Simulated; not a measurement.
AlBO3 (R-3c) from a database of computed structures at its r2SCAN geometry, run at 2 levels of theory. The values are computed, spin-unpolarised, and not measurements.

The HSE06 input:
```yaml
crystal:
  lattice:
    - [2.2323489434, 1.2888472634, 4.5838776907]
    - [-2.2323489434, 1.2888472634, 4.5838776907]
    - [0.0, -2.5776945269, 4.5838776907]
  atoms:
    - { symbol: Al, position: [0.5, 0.5, 0.5] }
    - { symbol: Al, position: [0.0, 0.0, 0.0] }
    - { symbol: B, position: [0.75, 0.75, 0.75] }
    - { symbol: B, position: [0.25, 0.25, 0.25] }
    - { symbol: O, position: [0.75, 0.4414949824, 0.0585050176] }
    - { symbol: O, position: [0.4414949824, 0.0585050176, 0.75] }
    - { symbol: O, position: [0.9414949824, 0.25, 0.5585050176] }
    - { symbol: O, position: [0.25, 0.5585050176, 0.9414949824] }
    - { symbol: O, position: [0.5585050176, 0.9414949824, 0.25] }
    - { symbol: O, position: [0.0585050176, 0.75, 0.4414949824] }
kpoints:
  mp_grid: { grid: [4, 4, 4] }
  band_path:
    path:
      - [0.0, 0.0, 0.0]
      - [0.5, 0.5, 0.5]
      - [0.7806290871, 0.2193709129, 0.5]
      - [0.5, -0.2193709129, 0.2193709129]
      - [0.5, 0.0, 0.0]
      - [0.3596854564, -0.3596854564, 0.0]
      - [0.6403145436, 0.0, 0.3596854564]
      - [0.5, 0.0, 0.5]
      - [0.234375, 0.234375, 0.234375]
      - [0.15, 0.15, 0.15]
    npoints: 1
hamiltonian:
  xc: hse06
scf:
  occupations: { method: fixed }
  n_extra_bands: 6
output:
  forces: true
  stress: true
  eigenvalues: true
```

Main results, then, where recorded, the levels near the gap in eV from the Fermi energy (columns number the bands from 0), one row a point of the path (Γ, T, H₂, H₀, L, S₀, S₂, F, Γ–T (0.47), Γ–T (0.30)):
```
Crystal: 10 atoms, lattice volume = 79.131 Å³
Symmetry: 12 space group operations
Space group: R-3c (ITA 167)
```
```
Basis set: ecut = 420 eV, 1539 PW (Γ)
Bands: 30, of which v1, the nominal top of the filled ones, is band 24 counted from 1 (23 counted from 0)
k-points: 13 of 64
Exchange kernel: α = 0.2500, screened, ω = 0.2079 Å⁻¹, Wigner–Seitz truncation, v(0) = 1041.6707 eV·Å³, q-mesh 4×4×4
hybrid outer 1: dexx = +1.839e-2 eV, tail = 2.70e-5 eV
hybrid outer 2: dexx = +3.309e-7 eV, tail = 7.93e-9 eV, Δε = 1.27e-3 eV, ΔF = 3.22e-3 eV/Å
Free energy (F): -4804.074770 eV
Fermi energy:    5.983682 eV
--- Forces (eV/Å), atoms counted from 1 ---
  atom   1  Al      0.00000      0.00000      0.00000
  atom   2  Al      0.00000      0.00000      0.00000
  atom   3  B       0.00000      0.00000      0.00000
  atom   4  B       0.00000      0.00000      0.00000
  atom   5  O     -0.06723      0.11645      0.00000
  atom   6  O       0.13446      0.00000      0.00000
  atom   7  O       0.06723      0.11645      0.00000
  atom   8  O       0.06723    -0.11645      0.00000
  atom   9  O     -0.13446      0.00000      0.00000
  atom  10  O     -0.06723    -0.11645      0.00000
--- Stress (GPa, compression-positive) ---
       -1.688990       0.000000       0.000000
        0.000000      -1.688990       0.000000
        0.000000       0.000000       0.060906
  P = ⅓ Tr σ = -1.1057 GPa (-11.057 kbar)
```
```tsv
band_19	band_20	band_21	band_22	band_23	band_24	band_25	band_26
-1.130	-1.130	-0.885	0.000	0.000	8.197	8.474	10.818
-2.376	-0.672	-0.672	-0.672	-0.672	8.559	8.559	11.386
-2.032	-1.055	-1.055	-0.491	-0.491	9.347	9.347	11.750
-2.032	-1.055	-1.055	-0.491	-0.491	9.347	9.347	11.750
-1.519	-1.449	-1.449	-0.317	-0.317	8.980	8.980	11.718
-1.766	-1.112	-1.036	-0.533	-0.320	9.313	9.394	11.397
-1.766	-1.112	-1.036	-0.533	-0.320	9.313	9.394	11.397
-1.873	-1.124	-1.010	-0.802	-0.548	8.925	10.152	11.812
-1.716	-1.033	-1.033	-0.179	-0.179	7.942	9.527	10.067
-1.258	-1.091	-1.091	-0.074	-0.074	7.989	9.016	10.485
```

The HSE06 gap is indirect, 7.94 eV (Γ to Γ–T (0.47 of the way from Γ)), below the direct gap of 8.06 eV at Γ–T (0.30 of the way from Γ).

PBE0. Against the first input these blocks differ (the band path and keys that only write files left aside):
```yaml
hamiltonian:
  xc: pbe0
```

```
Basis set: ecut = 420 eV, 1539 PW (Γ)
Bands: 30, of which v1, the nominal top of the filled ones, is band 24 counted from 1 (23 counted from 0)
k-points: 13 of 64
hybrid outer 1: dexx = +2.364e-2 eV, tail = 3.76e-5 eV
hybrid outer 2: dexx = +8.054e-7 eV, tail = 1.29e-8 eV, Δε = 1.56e-3 eV, ΔF = 4.70e-3 eV/Å
Free energy (F): -4805.059768 eV
Fermi energy:    5.583178 eV
--- Forces (eV/Å), atoms counted from 1 ---
  atom   1  Al      0.00000      0.00000      0.00000
  atom   2  Al      0.00000      0.00000      0.00000
  atom   3  B       0.00000      0.00000      0.00000
  atom   4  B       0.00000      0.00000      0.00000
  atom   5  O     -0.06599      0.11429      0.00000
  atom   6  O       0.13197      0.00000      0.00000
  atom   7  O       0.06599      0.11429      0.00000
  atom   8  O       0.06599    -0.11429      0.00000
  atom   9  O     -0.13197      0.00000      0.00000
  atom  10  O     -0.06599    -0.11429      0.00000
--- Stress (GPa, compression-positive) ---
       -1.695263       0.000000       0.000000
        0.000000      -1.695263       0.000000
        0.000000       0.000000      -0.035926
  P = ⅓ Tr σ = -1.1422 GPa (-11.422 kbar)
```
```tsv
band_19	band_20	band_21	band_22	band_23	band_24	band_25	band_26
-1.134	-1.134	-0.886	0.000	0.000	8.980	9.239	11.622
-2.381	-0.675	-0.675	-0.675	-0.675	9.343	9.343	12.169
-2.041	-1.059	-1.059	-0.495	-0.495	10.137	10.137	12.536
-2.041	-1.059	-1.059	-0.495	-0.495	10.137	10.137	12.536
-1.522	-1.455	-1.455	-0.321	-0.321	9.765	9.765	12.503
-1.771	-1.118	-1.040	-0.537	-0.323	10.103	10.184	12.179
-1.771	-1.118	-1.040	-0.537	-0.323	10.103	10.184	12.179
-1.881	-1.131	-1.016	-0.808	-0.553	9.714	10.949	12.590
-1.727	-1.037	-1.037	-0.180	-0.180	8.721	10.301	10.864
-1.264	-1.095	-1.095	-0.074	-0.074	8.767	9.787	11.285
```

The PBE0 gap is indirect, 8.72 eV (Γ to Γ–T (0.47 of the way from Γ)), below the direct gap of 8.84 eV at Γ–T (0.30 of the way from Γ). With the atoms held, the mean pressure is -1.1 GPa (compression positive). (The program warns that its thresholds are loose for a hybrid's stress.)

Totals of different functionals can't be compared.

The meshes of the hybrids are coarse, so their gaps aren't converged to the digits shown.

Wall time of the runs with 10 atoms in the input: PBE band structure, 8.8 s; PBE relaxation, 34 s; r2SCAN relaxation, 55 s; PBE0 single point, 2.5 min; HSE06 single point, 3.1 min. They ran on 4 threads of Intel Xeon at 2.5 GHz (Skylake/Cascade Lake). Launch command: `dft run input.yaml --threads 4 --pin off --max-ram 6451MiB --backend cpu --events-out ev --progress --plain --runs-dir out`. The times give a sense of scale, and aren't a controlled comparison. The hosts were shared, so the times are rough. The program was a development build.
